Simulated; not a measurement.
A crystal relaxed with r2SCAN in a plane-wave code has space group P3_121 (No. 152) and a = 4.998 Å, c = 11.438 Å.

```tsv
atom	site	x	y	z
Ga	3a	0.4510	0.0000	0.3333
As	3b	0.4491	0.0000	0.8333
Xx	6c	0.2957	0.3970	0.1283
Xx	6c	0.3976	0.3176	0.3831
```

The r2SCAN gap is indirect, 4.14 eV (M to Γ), below the direct gap of 4.20 eV at Γ. The HSE06 gap is indirect, 5.41 eV (M to Γ), below the direct gap of 5.49 eV at Γ. Meshes: r2SCAN 6×6×2, HSE06 6×6×2. r2SCAN's ε∞ is 2.9 along x and y, 3.0 along z.

**Question.** Which element is Xx?
A. O
B. S
C. Te
D. Se

**Answer.** A. Xx is O: GaAsO4 (P3_121) from a database of computed structures. Around Ga lie 4 O at 1.83–1.84 Å; around As lie 4 O at 1.68–1.69 Å; around O lie 1 As at 1.68 Å and 1 Ga at 1.84 Å; around O lie 1 As at 1.69 Å and 1 Ga at 1.83 Å.

Calculated for a static, non-magnetic cell.

Spin-orbit coupling is left out.

The meshes of the hybrids are coarse, so their gaps aren't converged to the digits shown.

For a response run the program warns that the ground state's bands aren't all converged, so ε∞ carries an extra error.

Cost: 7 timed runs behind this (inputs of 18 atoms) needed 9.8 s to 3.7 min of wall time each (median 24 s), on one NVIDIA H100 GPU, with 2 threads of AMD EPYC 7R13 (Zen 3). For example: r2SCAN single point, 9.8 s; HSE06 single point, 3.5 min. This isn't a like-for-like benchmark. The hosts were shared, so the times are rough. The program was a development build.
